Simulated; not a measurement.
Working through a conversion between chain and input file of Rb2CoF6, space group I4/mmm

Computed with the DFT code, driven from Python.

Run as a notebook:

In [1]:
```python
from pathlib import Path

import dft

lattice = dft.Lattice.of(
    [-2.939902, 2.939902, 4.277894],
    [2.939902, -2.939902, 4.277894],
    [2.939902, 2.939902, -4.277894],
)
sites = [
    ("Rb", [0.75, 0.25, 0.5]),
    ("Rb", [0.25, 0.75, 0.5]),
    ("Co", [0.0, 0.0, 0.0]),
    ("F", [0.786147, 0.213853, 0.0]),
    ("F", [0.213853, 0.213853, 0.427706]),
    ("F", [0.786147, 0.786147, 0.572294]),
    ("F", [0.213853, 0.786147, 0.0]),
    ("F", [0.212775, 0.212775, 0.0]),
    ("F", [0.787226, 0.787226, 0.0]),
]
rb2cof6 = dft.Crystal(lattice=lattice)
for symbol, position in sites:
    rb2cof6 = rb2cof6.atom(symbol, position)
rb2cof6 = rb2cof6.moments(Co=2.5)

[site.symbol for site in rb2cof6.resolved().sites]
```
Out [1]:
```text
['Rb', 'Rb', 'Co', 'F', 'F', 'F', 'F', 'F', 'F']
```

In [2]:
```python
base = rb2cof6.calculation()
base = base.occupations(dft.OccupationsMethod.COLD, width=0.1).hubbard("Co", "d", u_eff=5.0)
base = base.spin(dft.SpinTreatment.COLLINEAR)
base = base.functional("pbesol")
base = base.kpoints(mesh=(6, 6, 6), center="gamma")
base = base.phonons("fd", supercell=2, temperatures=(0, 800, 100))
Path("written.yaml").write_text(base.to_yaml())
back = dft.Calculation.from_yaml("written.yaml")
print(back.to_python())
print("same input:", back.to_yaml() == base.to_yaml())
```
```text
(
    az.Lattice.of(((-2.939902, 2.939902, 4.277894), (2.939902, -2.939902, 4.277894), (2.939902, 2.939902, -4.277894)))
    .atom("Rb", (0.75, 0.25, 0.5))
    .atom("Rb", (0.25, 0.75, 0.5))
    .atom("Co", (0.0, 0.0, 0.0))
    .atom("F", (0.786147, 0.213853, 0.0))
    .atom("F", (0.213853, 0.213853, 0.427706))
    .atom("F", (0.786147, 0.786147, 0.572294))
    .atom("F", (0.213853, 0.786147, 0.0))
    .atom("F", (0.212775, 0.212775, 0.0))
    .atom("F", (0.787226, 0.787226, 0.0))
    .moments({"Co": 2.5})
    .calculation()
    .kpoints(6, 6, 6, shift=(0.0, 0.0, 0.0))
    .functional("pbesol")
    .hubbard("Co", "d", u_eff=5.0)
    .spin("collinear")
    .occupations(method="cold", width=0.1)
    .phonons(method="fd", supercell=(2, 2, 2), temperatures=(0.0, 800.0, 100.0))
)

same input: True
```

`written.yaml`, as written:
```yaml
crystal:
  lattice:
    - [-2.939902, 2.939902, 4.277894]
    - [2.939902, -2.939902, 4.277894]
    - [2.939902, 2.939902, -4.277894]
  atoms:
    - { symbol: Rb, position: [0.75, 0.25, 0.5] }
    - { symbol: Rb, position: [0.25, 0.75, 0.5] }
    - { symbol: Co, position: [0.0, 0.0, 0.0] }
    - { symbol: F, position: [0.786147, 0.213853, 0.0] }
    - { symbol: F, position: [0.213853, 0.213853, 0.427706] }
    - { symbol: F, position: [0.786147, 0.786147, 0.572294] }
    - { symbol: F, position: [0.213853, 0.786147, 0.0] }
    - { symbol: F, position: [0.212775, 0.212775, 0.0] }
    - { symbol: F, position: [0.787226, 0.787226, 0.0] }
kpoints:
  mp_grid:
    grid: [6, 6, 6]
    shift: [0.0, 0.0, 0.0]
hamiltonian:
  xc: pbesol
  hubbard:
    - { species: Co, l: d, u_eff: 5.0 }
magnetization:
  spin_polarized: true
  per_species:
    Co: 2.5
scf:
  occupations:
    method: cold
    width: 0.1
phonons:
  method: fd
  supercell: [2, 2, 2]
  temperatures:
    t_min: 0.0
    t_max: 800.0
    t_step: 100.0
```

The input is only written out: it wasn't run, and its settings aren't tested. The structure comes from a database and needn't be a stable phase.

Cost: the run behind this (9 atoms in its input) took 0.4 s on one thread of Arm Neoverse V1. The host was shared, and the program was a development build.
